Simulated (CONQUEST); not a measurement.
Crystal: SnTe.

```
Te Sn
1.0
     4.45597    0.00000    0.00000
     0.00000    4.45597    0.00000
     0.00000    0.00000    6.30170
Te Sn
2 2
Direct
  0.00000 0.00000 0.50000
  0.50000 0.50000 0.00000
  0.00000 0.00000 0.00000
  0.50000 0.50000 0.50000
```

Base run:

* Program: CONQUEST 1.3
* Functional: PBE
* Potentials or basis: PseudoDojo NC PBE, DZP, grid cutoff 120 Ha
* k mesh: 6 × 6 × 4
* Occupations: fermi-dirac, width 0.05 eV
* Spin: no spin polarisation

Its results: band gap on the k mesh none (metal or under the smearing width); pressure 2.6 GPa.

After a change of settings the same cell gave: band gap on the k mesh none (metal or under the smearing width); pressure 4.6 GPa. Which change was it?
A. potentials or basis from PseudoDojo NC PBE, DZP, grid cutoff 120 Ha to PseudoDojo NC PBE, DZ, grid cutoff 120 Ha
B. potentials or basis from PseudoDojo NC PBE, DZP, grid cutoff 120 Ha to PseudoDojo NC PBE, SZ, grid cutoff 120 Ha
C. potentials or basis from PseudoDojo NC PBE, DZP, grid cutoff 120 Ha to PseudoDojo NC PBE, SZP, grid cutoff 120 Ha

A.

Caveats: the basis of atomic orbitals isn't converged, which shifts pressures, moduli and gaps; the run breaks the cell's symmetry a little; the atomic basis is small (some runs).

Time and hardware: 5 timed runs behind this took 28 to 75 s of wall time each (median 51 s), on one thread of Intel Xeon Platinum 8259CL (Skylake/Cascade Lake). Launch command of the longest: `Conquest`. The hosts were shared with other jobs.
